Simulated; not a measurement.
## PbBrCl with scf.occupations, scf.max_iter changed

Level of theory: PBE, no spin polarisation, scalar-relativistic; plane waves to 420 eV (PAW set soft_2), k-mesh 2×2×2. These are the settings of the reference run.

Cell:

```
cell
1.0
     7.9416   -4.6452    0.0000
    -7.9416   -4.6452    0.0000
     0.0000    0.0000   -9.6106
Br Cl Pb
8 8 8
Direct
  0.6154 0.1346 0.8373
  0.1154 0.6346 0.8373
  0.3846 0.8654 0.1627
  0.8846 0.3654 0.1627
  0.1346 0.1154 0.3373
  0.6346 0.6154 0.3373
  0.8654 0.8846 0.6627
  0.3654 0.3846 0.6627
  0.8049 0.9451 0.0738
  0.3049 0.4451 0.0738
  0.1951 0.0549 0.9262
  0.6951 0.5549 0.9262
  0.4451 0.8049 0.5738
  0.9451 0.3049 0.5738
  0.5549 0.1951 0.4262
  0.0549 0.6951 0.4262
  0.7523 0.9977 0.4159
  0.2523 0.4977 0.4159
  0.2477 0.0023 0.5841
  0.7477 0.5023 0.5841
  0.4977 0.7523 0.9159
  0.9977 0.2523 0.9159
  0.5023 0.2477 0.0841
  0.0023 0.7477 0.0841
```

The reference run of this cell is solved again as a single point with these keys changed:

| key | reference run | changed run |
| --- | --- | --- |
| scf.occupations | {method: gaussian, width: 0.02} | {method: methfessel_paxton, width: 1.0} |
| scf.max_iter | not typed | 75 |

Task: How far do the results move?

Result: 

| quantity | reference run | changed run |
| --- | --- | --- |
| energy, changed less reference (meV an atom) | 0 | -3.5 |
| pressure (GPa) | 0.0 | -0.1 |
| largest force (eV/Å) | 0.00 | 0.01 |
| gap on the mesh (eV) | 3.44 | 3.43 |

The energy moves by 3.5 meV an atom (0.08 eV for the cell). It took 6 iterations from the trained starting density. The change was made on purpose as a fault (a smearing of electronvolts); the changed values aren't properties of PbBrCl.

Caveats: a single point, atoms not relaxed again; semilocal functionals make gaps too small and can close them.

Of two timed runs behind this (inputs of 24 atoms), the shorter needed 7.5 s of wall time and the longer 8.6 s, on 8 threads of Arm Neoverse V1. For example: PBE single point, 8.6 s. Launch command: `dft run input.yaml --threads 8 --pin off --max-ram 14336MiB --backend cpu --events-out ev --progress --plain --runs-dir out`. The hosts were shared, and the program was a development build.
